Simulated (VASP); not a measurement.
Runs of VASP 6.6.1 on Co2As. It takes space group P-6m2 (No. 187, hexagonal). The conventional cell has a = 3.916 Å, b = 3.916 Å, c = 2.760 Å, α = 90.00°, β = 90.00°, γ = 120.00°. As (site symmetry -6m2) has 3 Co at 2.26 Å as nearest neighbours. Around Co (site symmetry -6m2) lie 3 As at 2.26 Å. Co (site symmetry -6m2) has 6 As at 2.65 Å and 8 Co at 2.65 to 2.76 Å as nearest neighbours. The cell comes from a database or a generator and needn't be the stable form of this composition.

| level | monkhorst-Pack mesh | other keys | gap on the mesh (eV) | pressure (GPa) | moment (μB) | relaxed volume (Å³/atom) |
| --- | --- | --- | --- | --- | --- | --- |
| revPBE | - | - | none | 0.0 | 1.70 | 12.42 |
| revPBE | yes | shifted = yes; IBRION = 1 | - | 0.0 | 1.78 | (a) |
| revPBE+D3(BJ) | - | - | none | -0.1 | 1.49 | 11.51 |
| revPBE+dDsC | - | - | none | -0.1 | 1.51 | 11.73 |
| revPBE+D3 | - | - | none | -0.1 | 1.51 | 11.73 |
| revPBE+D2 | - | - | none | 0.0 | 1.49 | 11.65 |
| revPBE+D4 | - | - | none | 0.1 | (c) | (b) |

Alike in all rows: task relaxation of cell and atoms; potentials or basis VASP PAW PBE potentials, release 64 (As, Co); spin collinear, ferromagnetic start; cell relaxed; k mesh 6 × 6 × 7; cutoff (eV) 600; smearing fermi-dirac 0.05 eV.

Question: Fill in the values left out.

Answer: (a) 12.44; (b) 11.62; (c) 1.50.

Caveats: the PAW data sets were made with another functional, which shifts forces and pressure a little; pairwise dispersion overbinds metals, which lowers pressure and volume (some runs); atom-pairwise D2, TS and ULG terms overbind metals (some runs).

A k mesh can miss the band edges, and the runs leave out spin-orbit coupling on As.

A gap of «none» marks a metal or a gap under the smearing width.

Timing: 7 timed runs behind this (inputs of 3 atoms) took 56 s to 2.5 min of wall time each (median 1.7 min), on one MPI rank of Intel Xeon 6975P-C (Granite Rapids). Of these: revPBE+D2 cell relaxation, 79 s; revPBE cell relaxation (2 runs), 56 s to 1.7 min each; revPBE+D4 cell relaxation, 1.7 min; revPBE+D3(BJ) cell relaxation, 2 min; revPBE+D3 cell relaxation, 2.5 min. Launch command: `mpirun -np 1 vasp_std > vasp.out`. This isn't a like-for-like benchmark. The hosts were shared with other jobs.
